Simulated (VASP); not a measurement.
# SbAs under changes of volume

One of the cells (26.599 Å³/atom); the others are scaled copies at fixed shape and fractional positions:

```
Sb As
1.0
     2.03271    1.17359    3.71659
    -2.03271    1.17359    3.71659
     0.00000   -2.34718    3.71659
Sb As
1 1
Cartesian
  0.0000 0.0000 8.5954
  0.0000 0.0000 2.5544
```

The cell is a database's computed one.

- Program: VASP 6.6.1
- Functional: r2SCAN
- Potentials or basis: VASP PAW PBE potentials, release 64 (Sb, As)
- Cutoff: 520 eV
- k mesh: 8 × 8 × 8
- Occupations: fermi-dirac, width 0.05 eV
- Spin: no spin polarisation

```csv
volume (Å³/atom),energy over the lowest point (meV/atom),pressure (GPa),largest force (eV/Å)
25.535,?,?,?
26.067,1.93,1.3,0.114
26.599,0.00,-0.1,0.015
27.131,2.33,-1.3,0.136
27.663,8.50,-2.4,0.248
```

Q: What does the run at 25.535 Å³/atom give?

A: Energy over the lowest point 8.60 meV/atom; pressure 2.8 GPa; largest force 0.256 eV/Å.

Worked out: A Birch-Murnaghan fit of order 2 (a polynomial in V^(-2/3)) to the other rows has its minimum at 26.56 Å³/atom with B0 = V·E''(V) = 64 GPa at fixed shape and positions, which overstates the stiffness. It gives 8.56 meV/atom at 25.535 Å³/atom, against the run's 8.60, and -dE/dV = 2.8 GPa, against 2.8.

Energies are extrapolated to zero smearing.

Caveats: the PAW data sets were made with another functional, which shifts forces and pressure a little.

Cost: 5 timed runs behind this (r2SCAN equation of state; inputs of 2 atoms) took 41 to 70 s of wall time each (median 66 s), on one MPI rank of Intel Xeon 6975P-C (Granite Rapids). Launch command: `mpirun -np 1 vasp_std > vasp.out`. The hosts were shared, so the times are rough.
